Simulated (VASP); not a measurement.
Input of a VASP 6.6.1 run:

Contents of INCAR:

```
SYSTEM = ScAl2
PREC = Accurate ; ENCUT = 520
EDIFF = 1E-7 ; ISMEAR = -1
SIGMA = 0.05 ; LREAL = .False.
LASPH = .True. ; NELM = 100
ALGO = Normal ; ISIF = 2
LWAVE = .False. ; LCHARG = .True.
GGA = PE ; LELF = .True.
LVHAR = .True. ; NBANDS = 26
```

File KPOINTS:

```
regular mesh
0
Gamma
  6 6 6
  0 0 0
```

Contents of POSCAR:

```
ScAl2
1.0
    0.0000000000      3.7776526849      3.7776526849
    3.7776526849      0.0000000000      3.7776526849
    3.7776526849      3.7776526849      0.0000000000
Sc Al
2 4
Direct
    0.2500000000      0.2500000000      0.2500000000
    0.0000000000      0.0000000000      0.0000000000
    0.6250000000      0.6250000000      0.1250000000
    0.6250000000      0.1250000000      0.6250000000
    0.1250000000      0.6250000000      0.6250000000
    0.6250000000      0.6250000000      0.6250000000
```

Potentials or basis: VASP PAW PBE potentials, release 64 (Sc_sv, Al).

Launch:

```sh
$ cat potpaw_PBE.64/Sc_sv/POTCAR potpaw_PBE.64/Al/POTCAR > POTCAR
$ mpirun -np 1 vasp_std > vasp.out
```

Problem. What does it give for the band gap on the k mesh?

Solution. None (metal or under the smearing width).

Problem. Predict the pressure.

Solution. 1.2 GPa.

Timing: the PBE single point behind this (6 atoms in its input) took 41 s of wall time on one MPI rank of Intel Xeon Platinum 8559C (Emerald Rapids). The host was shared with other jobs, which can slow a run.
